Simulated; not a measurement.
Method: DFT PBEsol, scalar-relativistic, plane waves, PAW. All cells share a 420 eV cutoff and Γ-centred k meshes spaced at most 0.3 Å⁻¹ (0.19 for metals, 2π included).

All energies are static (0 K, no zero-point motion). Larger cells and other orderings weren't all tried, so the list isn't exhaustive. For metals, differences of a few meV/atom aren't resolved. Spin–orbit coupling is left out. No run is spin-polarised.

17 distinct structures were compared, and only named types are asked about.

Task: Which is lower for Au, the samarium (9R) or the omega structure, and by how much?

Result: The samarium (9R) structure, by 68 meV/atom. It takes 17.0 Å³/atom against 17.4.

Task: Which is lower for Au, the bcc or the beta-tungsten (A15) structure, and by how much?

Result: The bcc structure, by 131 meV/atom. It takes 17.0 Å³/atom against 17.6.

Task: Which is lower for Au, the omega or the simple hexagonal structure, and by how much?

Result: The omega structure, by 30 meV/atom. It takes 17.4 Å³/atom against 18.3.

Time and hardware: 32 of the runs behind this (PBEsol cell relaxation) took 2.6 s to 4.6 min of wall time each (median 49 s), on 1 to 4 threads of various AMD EPYC, Arm Neoverse and Intel Xeon processors (where recorded). Some hosts were shared with other jobs. The program was a development build.
